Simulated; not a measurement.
# Does relaxation matter for the field gradients of CO2 with sulfur replacing O?

Start: a supercell of CO2 (space group P4_2/mnm) built from a computed structure from the Materials Project (it need not be an observed phase), with all atoms left at the host's positions.

Space group Amm2 (No. 38); a = 9.3755, b = 11.9564, c = 11.9564 Å.

| site | Wyckoff | site symmetry | x | y | z |
| --- | --- | --- | --- | --- | --- |
| C1 | 2b | mm2 | 0.5000 | 0.5000 | 0.2500 |
| C2 | 2a | mm2 | 0.0000 | 0.5000 | 0.2500 |
| C3 | 4e | m.. | 0.5000 | 0.7500 | 0.0000 |
| C4 | 4d | m.. | 0.0000 | 0.7500 | 0.0000 |
| C7 | 2b | mm2 | 0.5000 | 0.0000 | 0.2500 |
| C8 | 2a | mm2 | 0.0000 | 0.0000 | 0.2500 |
| C9 | 8f | 1 | 0.7500 | 0.2500 | 0.2500 |
| C11 | 4c | .m. | 0.7500 | 0.5000 | 0.0000 |
| C13 | 4c | .m. | 0.7500 | 0.5000 | 0.5000 |
| S | 2b | mm2 | 0.5000 | 0.5000 | 0.1524 |
| O18 | 2a | mm2 | 0.0000 | 0.5000 | 0.1524 |
| O19 | 4e | m.. | 0.5000 | 0.7500 | 0.9024 |
| O20 | 4d | m.. | 0.0000 | 0.7500 | 0.9024 |
| O23 | 2b | mm2 | 0.5000 | 0.0000 | 0.1524 |
| O24 | 2a | mm2 | 0.0000 | 0.0000 | 0.1524 |
| O25 | 2b | mm2 | 0.5000 | 0.5000 | 0.3476 |
| O26 | 2a | mm2 | 0.0000 | 0.5000 | 0.3476 |
| O27 | 4e | m.. | 0.5000 | 0.7500 | 0.0976 |
| O28 | 4d | m.. | 0.0000 | 0.7500 | 0.0976 |
| O31 | 2b | mm2 | 0.5000 | 0.0000 | 0.3476 |
| O32 | 2a | mm2 | 0.0000 | 0.0000 | 0.3476 |
| O33 | 8f | 1 | 0.7500 | 0.3476 | 0.2500 |
| O35 | 8f | 1 | 0.7500 | 0.5976 | 0.0000 |
| O37 | 8f | 1 | 0.7500 | 0.5976 | 0.5000 |
| O39 | 8f | 1 | 0.7500 | 0.8476 | 0.2500 |

One atom of each set is listed; the run and its k-mesh use a cell of 48 atoms with edges of 8.45, 8.45, 9.38 Å.

Computed with an electronic-structure code: DFT, PBE, plane waves and PAW, scalar-relativistic, 420 eV cutoff, Γ-centred 2×2×2 k-points, Fermi–Dirac smearing 0.01 eV.

The largest force at the start is 59 eV/Å. Relaxing the ions at fixed cell moves them by 0.371 Å at most (atom 25, O) and 0.114 Å rms.

```
site  moved (Å)                        first shell before                         first shell after  V_zz before (10²¹ V/m²)  η before
  C1      0.369  1 S at 1.17 Å, 1 O at 1.17 Å, angle 180°  1 O at 1.17 Å, 1 S at 1.55 Å, angle 180°                    -1.79      0.14
 C13      0.052                 2 O at 1.17 Å, angle 180°                 2 O at 1.17 Å, angle 180°                    -2.91      0.05
   S      0.016                             1 C at 1.17 Å                             1 C at 1.55 Å                   -16.44      0.02
 O19      0.088                             1 C at 1.17 Å                             1 C at 1.17 Å                     7.08      0.05
 O20      0.005                             1 C at 1.17 Å                             1 C at 1.17 Å                     7.17      0.05
 O25      0.371                             1 C at 1.17 Å                             1 C at 1.17 Å                     6.13      0.22
 O27      0.156                             1 C at 1.17 Å                             1 C at 1.17 Å                     7.20      0.03
 O33      0.116                             1 C at 1.17 Å                             1 C at 1.17 Å                     7.12      0.04
 O35      0.130                             1 C at 1.17 Å                             1 C at 1.17 Å                     7.10      0.08
 O39      0.073                             1 C at 1.17 Å                             1 C at 1.17 Å                     7.20      0.05
```

(1) What are V_zz and η after the relaxation?

Answers

(1) 

| site | V_zz after | η after | change of V_zz |
| --- | --- | --- | --- |
| C1 | -3.23 | 0.08 | -1.44 |
| C13 | -2.90 | 0.05 | +0.01 |
| S | 16.42 | 0.01 | +32.86 |
| O19 | 7.27 | 0.06 | +0.19 |
| O20 | 7.24 | 0.05 | +0.07 |
| O25 | 3.94 | 0.26 | -2.19 |
| O27 | 7.10 | 0.03 | -0.10 |
| O33 | 7.10 | 0.03 | -0.02 |
| O35 | 7.21 | 0.08 | +0.11 |
| O39 | 7.31 | 0.05 | +0.11 |

The largest change of V_zz is on S, from -16.44 to 16.42. In per cent, |V_zz| changes by 0 to +80 on C, -36 to +3 on O (all sites that start above 0.5, bar those whose gradient vanishes or changes sign or whose main axis turns by over 40°). V_zz changes sign on S (same axis). The table leaves out 15 of the 25 sites, with |V_zz| up to 7.50; their tensors move by 0.24 at most along any direction. The statements above cover all sites. The host's own positions weren't relaxed first, so part of the change far from the defect can be the host's relaxation.

The defect repeats with the cell of 48 atoms, so it feels its images: sites between two images don't show the values beside a lone defect, and zeros or small values of η there can come from the images' arrangement. C and O carry a gradient in the pure host already, so the values there aren't the defect's effect alone.
Before: The cell keeps the host's lattice, where the PBE pressure is 9 GPa. The neighbours have not yet relaxed around the defect (largest force 59 eV/Å), so the values at and beside it are those of a strained start, not of the defect in a real crystal.
After: The relaxation keeps the site symmetry mm2 of the start, so the impurity can move only along its axis; a start off the site could end lower.

Cost: of two timed runs behind this (inputs of 48 atoms), the shorter took 60 s of wall time and the longer 3.3 min, on one thread of Arm Neoverse V2. Launch command: `dft run input.yaml --threads 1 --pin off --max-ram 3072MiB --backend cpu --events-out ev --progress --plain --runs-dir out`. The machines were shared with other jobs. The program was a development build.
